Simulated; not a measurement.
## Calculated electric field gradients for CsTeF₅

The cell is a computed structure from the Materials Project (it need not be an observed phase), taken as it stands.

Space group Pnma (No. 62); a = 10.0952, b = 6.6250, c = 8.2127 Å.

| site | Wyckoff | site symmetry | x | y | z |
| --- | --- | --- | --- | --- | --- |
| Cs | 4c | .m. | 0.1703 | 0.2500 | 0.6341 |
| Te | 4c | .m. | 0.0673 | 0.2500 | 0.1383 |
| F9 | 8d | 1 | 0.1351 | 0.0469 | 0.9792 |
| F17 | 8d | 1 | 0.0694 | 0.0365 | 0.3079 |
| F25 | 4c | .m. | 0.2497 | 0.2500 | 0.1942 |

One atom of each set is listed.

The numbers come from a DFT calculation (PBE, plane waves and PAW, scalar-relativistic, 420 eV cutoff, Γ-centred 2×3×3 k-points, Fermi–Dirac smearing 0.02 eV).

Conventions: |V_zz| ≥ |V_yy| ≥ |V_xx|, η = (V_xx − V_yy)/V_zz, C_Q = eQV_zz/h.

¹³³Cs: I = 7/2, Q = -3.430 mb. Quadrupole moments are those of Pyykkö's year-2017 table.

Task: Give the quadrupolar parameters of the distinct sites.

Result: 

```json
{"site": "Cs", "atoms": "4", "first shell": "13 F at 3.06–3.70 Å", "V_xx, V_yy, V_zz (10²¹ V/m²)": "-1.17, -1.89, 3.06", "η": "0.24", "C_Q (MHz)": "-0.254"}
{"site": "Te", "atoms": "4", "first shell": "5 F at 1.90–2.00 Å", "V_xx, V_yy, V_zz (10²¹ V/m²)": "16.68, 17.31, -34.0", "η": "0.02", "C_Q (MHz)": "–"}
{"site": "F9", "atoms": "8", "first shell": "1 Te at 2.00 Å; also 1 Te at 3.00 Å, 2 Cs at 3.06–3.16 Å", "V_xx, V_yy, V_zz (10²¹ V/m²)": "-4.89, -6.50, 11.39", "η": "0.14", "C_Q (MHz)": "–"}
{"site": "F17", "atoms": "8", "first shell": "1 Te at 1.99 Å; also 2 Cs at 3.11–3.20 Å", "V_xx, V_yy, V_zz (10²¹ V/m²)": "-4.80, -6.76, 11.56", "η": "0.17", "C_Q (MHz)": "–"}
{"site": "F25", "atoms": "4", "first shell": "1 Te at 1.90 Å", "V_xx, V_yy, V_zz (10²¹ V/m²)": "-8.57, -9.20, 17.77", "η": "0.04", "C_Q (MHz)": "–"}
```

At F9, F17 and F25 V_zz points along its bond to Te (within 3°) in each case. At Te V_zz points along its shortest bond, to F (within 1°).

Te, F have no stable isotope with a ground-state quadrupole moment in the table, so no C_Q is given.

The largest force is 0.7 eV/Å, so the atoms aren't at the calculated equilibrium and relaxing them would move these values. Without spin–orbit coupling the gradients at and beside Te can be off by some per cent, at some sites by more.

The run took 67 s of wall time (66 s of CPU time) and 1.3 GiB at its peak, on 1 thread of Intel Xeon Platinum 8259CL CPU @ 2.50GHz (Skylake/Cascade Lake) (x86_64; 36 cores open to the job, memory cap 2.5 GiB, no GPU), a shared host with a load of 0.5 a core.
